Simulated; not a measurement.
# CaF2 (Fluorite) (Fm-3m): further runs

One crystal, CaF2 (Fluorite), is run at these levels: PBE; tasks: single point.

All numbers are computed with an electronic-structure code; they aren't measurements. Logs are shortened: lines on timing, memory, paths and dates and some standing lists are left out, and cuts for length are marked.

## 1. Starting point

It takes space group Fm-3m (No. 225, cubic). The conventional cell has a = 5.462 Å, b = 5.462 Å, c = 5.462 Å, α = 90.00°, β = 90.00°, γ = 90.00°. Ca (site symmetry m-3m) has 8 F at 2.37 Å as nearest neighbours. F (site symmetry -43m) has 4 Ca at 2.37 Å as nearest neighbours.

## 2. Single point, PBE

Input file input.yaml:

```yaml
crystal:
  lattice:
    - [0.0, 2.731, 2.731]
    - [2.731, 0.0, 2.731]
    - [2.731, 2.731, 0.0]
  atoms:
    - { symbol: Ca, position: [0.0, 0.0, 0.0] }
    - { symbol: F, position: [0.75, 0.75, 0.75] }
    - { symbol: F, position: [0.25, 0.25, 0.25] }
hamiltonian:
  xc: pbe
  pseudopotentials: { kind: nc, accuracy: stringent }
kpoints:
  mp_grid: { grid: [8, 8, 8] }
scf:
  occupations: { method: fermi_dirac, width: 0.05 }
output:
  forces: true
  stress: true
  eigenvalues: true
  write_density: true
  write_potential: true
  elf: true
  volumetric_format: npy
```

Potentials or basis: PseudoDojo stringent (PBE files).

The run is started by

```sh
$ dft run input.yaml --threads 2 --pin off --max-ram 5632MiB --backend cpu --events-out ev --progress --plain --runs-dir out
```

Log:

```text
Warning: The stringent table, which hamiltonian.pseudopotentials names, holds the potential of the library's standard table for Ca, F (one content_sha256, or a second file that the publisher made of the same generator input, which states another). The run takes no other species from the library, so that hamiltonian.pseudopotentials.accuracy: standard would change no potential of it. The deck needs no change, but a comparison with a run at hamiltonian.pseudopotentials.accuracy: standard does not test the potential of Ca, F. With hamiltonian.pseudopotentials.accuracy and source left out a run reads another potential of F, from this project's own files. To test it, run on another potential, such as that of hamiltonian.pseudopotentials: {kind: paw}
Warning: RAYON_NUM_THREADS=2 ignored (pool sized by the plan → 2); use --threads N
Engine: dft, x86_64-unknown-linux-gnu
Pseudopotentials: kind: nc
Pseudopotential: Ca, nc, valence charge 10, recommended cutoff 925.187132 eV (normal), Ca.nc.paw (PseudoDojo's, or run here from an input of PseudoDojo's; its table is named by hamiltonian.pseudopotentials.accuracy)
Pseudopotential: F, nc, valence charge 7, recommended cutoff 1142.878222 eV (normal), F.nc.paw (PseudoDojo's, or run here from an input of PseudoDojo's; its table is named by hamiltonian.pseudopotentials.accuracy)
Functional definition: PBE
  parameter kappa = 0.804
  parameter beta = 0.06672455060314922
  exchange = pbe_x(kappa = kappa, mu = beta*pi^2/3)
  correlation = pbe_c(beta = beta)
Crystal: 3 atoms, lattice volume = 40.738 Å³
Basis set: ecut = 1142.878222 eV, 3527 PW (Γ), exchange–correlation on 90×90×90 points (8 copies of the dense FFT grid, shifted against one another)
Bands: 16, of which v1, the nominal top of the filled ones, is band 12 counted from 1 (11 counted from 0)
Symmetry: 48 space group operations
Space group: Fm-3m (ITA 225), of the structure as read, at distance tolerance 3.4e-5 Å
k-points: 29 of 512
Non-local potential: Ca, projectors of the file, l = 0: 2, l = 1: 2, l = 2: 2
Non-local potential: F, projectors of the file, l = 0: 2, l = 1: 2, l = 2: 1
Initial density: superposition of atomic densities (chi_scale 0.1, normalization cell, long waves kept (reshape's long-wave potential 0.00 eV rms))
Initial wavefunctions: pseudopotential atomic-orbital guess
Functional: x = pbe(κ = 0.804, μ = 0.2195149727645171), c = pbe(β = 0.06672455060314922)
SCF iter   1: F=—  HF=-2405.485094 eV  |F-HF|=—  |Δ(HF+E_count)|=         —  Δρ=1.56e-1  dr2=9.64e0  ethr=3.10e-3  ⟨swp⟩=7.5  Hψ=3327  notcnv=0
preconditioner: auto → none  [insulator: Δε(μ)=4.299 eV  Ē_g=15.773 eV  σ=0.050 eV  W_gap=1.00  n_scr=14 (ndim 8)  ℏωp=27.3 eV  f_vac=0.000  D(μ)=0.00/eV (n_scr^D=0)  ε∞_Penn≈4.0]
SCF iter   2: F=—  HF=-2403.040031 eV  |F-HF|=—  |Δ(HF+E_count)|=    2.45e0  Δρ=9.29e-2  dr2=2.33e0  ethr=3.10e-3  ⟨swp⟩=4.9  Hψ=1438  notcnv=0
SCF iter   3: F=—  HF=-2402.359874 eV  |F-HF|=—  |Δ(HF+E_count)|=   6.80e-1  Δρ=1.37e-2  dr2=7.54e-2  ethr=3.10e-3  ⟨swp⟩=3.1  Hψ=1022  notcnv=0
SCF iter   4: F=—  HF=-2402.370027 eV  |F-HF|=—  |Δ(HF+E_count)|=   1.02e-2  Δρ=6.24e-3  dr2=9.90e-3  ethr=3.14e-4  ⟨swp⟩=3.3  Hψ=1017  notcnv=0
SCF iter   5: F=—  HF=-2402.372536 eV  |F-HF|=—  |Δ(HF+E_count)|=   2.51e-3  Δρ=1.31e-3  dr2=6.21e-4  ethr=4.13e-5  ⟨swp⟩=3.3  Hψ=966  notcnv=0
SCF iter   6: F=—  HF=-2402.372348 eV  |F-HF|=—  |Δ(HF+E_count)|=   1.88e-4  Δρ=3.21e-4  dr2=4.85e-5  ethr=2.59e-6  ⟨swp⟩=2.4  Hψ=782  notcnv=0
SCF iter   7: F=—  HF=-2402.372400 eV  |F-HF|=—  |Δ(HF+E_count)|=   5.21e-5  Δρ=6.53e-5  dr2=1.24e-6  ethr=2.02e-7  ⟨swp⟩=2.2  Hψ=733  notcnv=0
SCF iter   8: F=-2402.372400 eV  HF=-2402.372400 eV  |F-HF|=5.75e-9  |Δ(HF+E_count)|=   2.09e-7  Δρ=4.23e-6  dr2=7.67e-9  ethr=4.17e-10  ⟨swp⟩=13.4  Hψ=4525  notcnv=0
SCF 1 converged in 8 iterations: F = -2402.372400 eV  dr2 = 7.67e-9
SCF converged after 8 iterations
Free energy (F): -2402.372400 eV
Harris-Foulkes:  -2402.372400 eV  (|F-HF|=5.75e-9)
Internal energy: -2402.372400 eV  (E = F + TS)
E sigma→0 (E₀):  -2402.372400 eV
Fermi energy:    7.133610 eV
--- Per-component energies (eV) ---
  E_band       = -184.356381
  E_kinetic    = 1245.546343
  E_local      = -2069.344910  (includes V_loc(G=0)·N_el)
  E_nonlocal   = -51.803547
  E_hartree    = 611.110807
  E_xc         = -504.490731
  E_vxc        = -530.975138  (∫ρ·V_xc dr)
  E_ewald      = -1633.390363
  E_smearing   = -0.000000  (= −TS)
  E_closure    = -0.000000  (closes the sum)
  Σ components = -2402.372400   (vs F -2402.372400, Δ=0.00e0)
--- Forces (eV/Å), atoms counted from 1 ---
  atom   1  Ca    -0.00000000     0.00000000     0.00000000
  atom   2  F      0.00000000     0.00000000    -0.00000000
  atom   3  F     -0.00000000    -0.00000000     0.00000000
  max |Σ_I F_I| component: 4.63e-18 eV/Å
--- Stress (GPa, compression-positive) ---
        1.906100       0.000000      -0.000000
        0.000000       1.906100       0.000000
        0.000000      -0.000000       1.906100
  P = ⅓ Tr σ = 1.9061 GPa (19.061 kbar)
--- Band table (eV; the first three rows and the last of 29) ---
  k-point 0: bands = ["-32.6356", "-16.4564", "-15.6858", "-13.5666", "-13.5666", "-13.5666", "1.3056", "1.3056", "1.3056", "3.1432", "3.1432", "3.1432", "10.7284", "12.5854", "12.5854", "14.6264"]
  k-point 1: bands = ["-32.6308", "-16.4977", "-15.7253", "-13.5727", "-13.5727", "-13.4965", "1.3753", "1.3753", "1.4316", "2.9651", "3.0725", "3.0725", "11.1256", "12.6174", "12.6174", "14.4792"]
  k-point 2: bands = ["-32.6192", "-16.5678", "-15.8534", "-13.5873", "-13.5873", "-13.3207", "1.5584", "1.5584", "1.7301", "2.5905", "2.8921", "2.8921", "12.0247", "12.6936", "12.6936", "14.2473"]
  k-point 28: bands = ["-32.5918", "-16.4474", "-16.4474", "-13.6718", "-13.2247", "-13.2247", "1.1598", "1.2827", "2.3631", "2.3631", "3.1216", "3.3076", "11.8621", "13.1597", "13.3501", "13.3501"]
```

rho_z.tsv:

```text
# z_ang	rho[e/angstrom^3]
# format = dft-planar-average/11
# lattice	0.000000000	2.731000000	2.731000000
# lattice	2.731000000	0.000000000	2.731000000
# lattice	2.731000000	2.731000000	0.000000000
# sites	3
# site	20	0.000000000	0.000000000	0.000000000
# site	9	4.096500000	4.096500000	4.096500000
# site	9	1.365500000	1.365500000	1.365500000
0.000000	7.056472e-1
0.085827	7.105058e-1
0.171654	7.232203e-1
0.257481	7.394800e-1
0.343308	7.557061e-1
0.429135	7.718007e-1
[... 37 lines left out ...]
3.690563	7.232203e-1
3.776390	7.105058e-1
```

v_z.tsv:

```text
# z_ang	v_es[eV]	v_tot[eV]
# format = dft-planar-average/11
# xc	pbe
# density_cutoff_ev	4571.512888
# datasets	Ca=:simpson_from_first_knot	F=:simpson_from_first_knot
# lattice	0.000000000	2.731000000	2.731000000
# lattice	2.731000000	0.000000000	2.731000000
# lattice	2.731000000	2.731000000	0.000000000
# sites	3
# site	20	0.000000000	0.000000000	0.000000000
# site	9	4.096500000	4.096500000	4.096500000
# site	9	1.365500000	1.365500000	1.365500000
0.000000	-5.651518e0	-1.746352e1
0.085827	-5.456905e0	-1.724797e1
0.171654	-4.902247e0	-1.661659e1
0.257481	-4.060263e0	-1.567316e1
0.343308	-3.040950e0	-1.455763e1
0.429135	-2.001361e0	-1.342814e1
[... 37 lines left out ...]
3.690563	-4.902247e0	-1.661659e1
3.776390	-5.456905e0	-1.724797e1
```

Run time: 1 s. Hardware: 2 threads of AMD EPYC 9R45 (Zen 5), shared host; peak memory 0.45 GiB.

Results:

```yaml
Free_energy: -2402.3724 eV
Pressure: 1.9 GPa
Band_gap_on_the_k_mesh: 7.33 eV, indirect (least direct gap 7.59 eV)
```

## 3. Single point, PBE

Edit input.yaml of step 2 so:

```diff
@@ -11,3 +11,3 @@
   xc: pbe
-  pseudopotentials: { kind: nc, accuracy: stringent }
+  pseudopotentials: { kind: paw, source: dft }
 kpoints:
```

Potentials or basis: built-in PAW earlier set.

The run is started by

```sh
$ dft run input.yaml --threads 2 --pin off --max-ram 5632MiB --backend cpu --events-out ev --progress --plain --runs-dir out
```

Wall time 1 s (2 threads of AMD EPYC 9R45 (Zen 5), shared host); peak memory 0.47 GiB.

Results (log left out):

```yaml
Free_energy: -3439.8268 eV
Pressure: 2.2 GPa
Band_gap_on_the_k_mesh: 7.29 eV, indirect (least direct gap 7.55 eV)
```

Levels at points of the mesh, in eV from the valence-band top:
```
             k point  band 8  band 9  band 10  band 11  band 12  band 13  band 14  band 15  band 16
  (0.00, 0.00, 0.00)   -2.10   -2.10    -0.26    -0.26    -0.26     7.29     9.17     9.17    11.23
 (0.00, 0.00, -0.50)   -1.51   -1.28    -1.24    -0.83    -0.83     9.39     9.39     9.75    10.74
(0.00, -0.50, -0.50)   -1.65   -1.65    -0.36    -0.36     0.00     8.13     9.52    10.08    10.87
```
